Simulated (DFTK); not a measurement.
# TiAs (P6_3/mmc) in DFTK: reference runs

Aim: a first look at TiAs with PBEsol, on the cell as given.

Everything below comes from runs of DFTK 0.8.2. Logs are shortened: lines on timing, memory, paths and dates and some standing lists are left out, and cuts for length are marked.

### Step 1. The crystal as given

It takes space group P6_3/mmc (No. 194, hexagonal). Conventional cell: a = 3.680 Å, b = 3.680 Å, c = 6.024 Å, α = 90.00°, β = 90.00°, γ = 120.00°. Around As (site symmetry -6m2) lie 6 Ti at 2.60 Å. Ti (site symmetry -3m) has 6 As at 2.60 Å as nearest neighbours.

The cell is a database's computed one.

### Step 2. Single point, PBEsol

Contents of run.jl:

```julia
using DFTK
using PseudoPotentialData
using Unitful, UnitfulAtomic
using LinearAlgebra, Printf
include("save.jl")
disable_threading()

# lattice vectors are the columns
lattice = austrip(1u"Å") * [  3.6801875022  -1.8400937511            0.0;
                      0.0   3.1871358676            0.0;
                      0.0            0.0     6.02366704]
symbols   = [:As, :As, :Ti, :Ti]
positions = [[0.3333333333, 0.6666666667, 0.25],
             [0.6666666667, 0.3333333333, 0.75],
             [0.0, 0.0, 0.0],
             [0.0, 0.0, 0.5]]
pseudopotentials = PseudoFamily("dojo.nc.sr.pbesol.v0_4_1.standard.upf")
elements = Dict(s => ElementPsp(s, pseudopotentials) for s in unique(symbols))
atoms    = [elements[s] for s in symbols]

build_model(lattice, positions; symmetries=true) =
    model_DFT(lattice, atoms, positions;
              functionals=PBEsol(),
              temperature=austrip(0.05u"eV"),
              smearing=Smearing.FermiDirac(),
              symmetries)
Ecut  = 42.0  # hartree
kgrid = [8, 8, 5]
tol   = 1e-6
to_GPa = ustrip(uconvert(u"GPa", 1u"hartree/bohr^3"))

model = build_model(lattice, positions)
basis = PlaneWaveBasis(model; Ecut, kgrid)
display(basis)
scfres = self_consistent_field(basis;
                               tol,
                               nbandsalg=AdaptiveBands(model; n_bands_converge=34))
display(scfres.energies)
@printf "Fermi level: %.6f eV\n" ustrip(auconvert(u"eV", something(scfres.εF, NaN)))
forces = compute_forces_cart(scfres)
println("Forces (eV/Å)")
for (s, f) in zip(symbols, forces)
    @printf "%-3s %12.6f %12.6f %12.6f\n" s ustrip.(auconvert.(u"eV/Å", f))...
end
stress = compute_stresses_cart(scfres)
println("Stress (GPa)")
display(round.(stress * to_GPa; digits=4))
println("Levels at the first k-point (eV): ", round.(ustrip.(auconvert.(u"eV", scfres.eigenvalues[1][1:scfres.n_bands_converge])); digits=4))
save_scf!(scfres; forces, stress)
```

Potentials or basis: dojo.nc.sr.pbesol.v0_4_1.standard.upf (PBEsol).

On the command line:

```bash
> julia --threads=1 run.jl  # save.jl only writes the numbers to a file and isn't shown; printed stress counts tension as positive; times include loading and compiling
```

What it wrote:

```text
PlaneWaveBasis discretization:

    Ecut                 : 42.0 Ha
    fft_size             : (48, 48, 72), 165888 total points
    kgrid                : MonkhorstPack([8, 8, 5])
    num.   red. kpoints  : 320
    num. irred. kpoints  : 30

    Discretized Model(gga_x_pbe_sol+gga_c_pbe_sol, 3D):
        lattice (in Bohr)    : [6.95455   , -3.47727  , 0         ]
                               [0         , 6.02281   , 0         ]
                               [0         , 0         , 11.3831   ]
        unit cell volume     : 476.79 Bohr³

        atoms                : As₂Ti₂
        pseudopot. family    : PseudoFamily("dojo.nc.sr.pbesol.v0_4_1.standard.upf")

        num. electrons       : 54
        spin polarization    : none
        temperature          : 0.0018375 Ha
        smearing             : DFTK.Smearing.FermiDirac()

        terms                : Kinetic()
                               AtomicLocal()
                               AtomicNonlocal()
                               Ewald(nothing)
                               PspCorrection()
                               Hartree()
                               Xc(gga_x_pbe_sol, gga_c_pbe_sol)
                               Entropy()
n     Energy            log10(ΔE)   log10(Δρ)   Diag   Δtime
---   ---------------   ---------   ---------   ----   ------
  1   -330.5688913413                   -0.71    6.0    28.2s
  2   -330.5910213770       -1.66       -0.94    1.2    11.6s
  3   -330.6059825960       -1.83       -1.24    4.0    16.5s
  4   -330.6084411851       -2.61       -1.59    2.3    13.8s
  5   -330.6087866254       -3.46       -1.83    1.1    12.1s
  6   -330.6089093873       -3.91       -2.33    2.6    13.3s
  7   -330.6089223686       -4.89       -2.89    2.4    13.2s
  8   -330.6089239149       -5.81       -2.98    2.8    14.9s
  9   -330.6089240625       -6.83       -3.24    1.1    10.2s
 10   -330.6089241242       -7.21       -3.85    1.1    10.5s
 11   -330.6089241363       -7.92       -4.07    3.0    15.1s
 12   -330.6089241372       -9.07       -4.90    1.2    11.2s
 13   -330.6089241374       -9.69       -5.43    3.8    18.3s
 14   -330.6089241374      -11.39       -5.51    2.5    15.9s
 15   -330.6089241374      -11.51       -6.25    1.0    10.1s
Energy breakdown (in Ha):
    Kinetic             199.3259172
    AtomicLocal         -242.0185092
    AtomicNonlocal      -103.5367793
    Ewald               -210.8750607
    PspCorrection       9.8671345
    Hartree             81.0473393
    Xc                  -64.4176653
    Entropy             -0.0013005

    total               -330.608924137369
Fermi level: 8.407527 eV
Forces (eV/Å)
As      0.000001    -0.000001     0.000000
As     -0.000001     0.000001     0.000000
Ti     -0.000000     0.000000     0.000000
Ti     -0.000000     0.000000     0.000000
Stress (GPa)
3×3 StaticArraysCore.SMatrix{3, 3, Float64, 9} with indices SOneTo(3)×SOneTo(3):
 4.0831  -0.0     -0.0
 0.0      4.0831   0.0
 0.0      0.0      2.369
Levels at the first k-point (eV): [-48.7086, -48.68, -27.0356, -27.0356, -27.0286, -27.0286, -27.0125, -27.0115, -27.0115, -27.0115, -27.0012, -27.0012, -25.1176, -25.1176, -25.1049, -25.0869, -25.0869, -24.8237, -4.4073, -2.3049, 2.4155, 5.5313, 5.5313, 7.0461, 8.187, 8.187, 8.3466, 8.3466, 9.1884, 9.2301, 9.2301, 9.9234, 9.9234, 11.5154]
```

It took 5.3 min on 1 thread of Intel Xeon 6975P-C (Granite Rapids), shared host; peak memory 2.8 GiB.

What came out:

- Free energy: -8996.3271 eV
- Pressure: -3.5 GPa
- Band gap on the k mesh: none (metal or under the smearing width)

Levels at points of the mesh, in eV from the Fermi level:
```tsv
k point	band 25	band 26	band 27	band 28	band 29	band 30
(0.00, 0.00, 0.00)	-0.22	-0.22	-0.06	-0.06	0.78	0.82
(-0.50, 0.00, 0.00)	-2.91	-1.54	-1.43	0.57	1.05	1.07
```
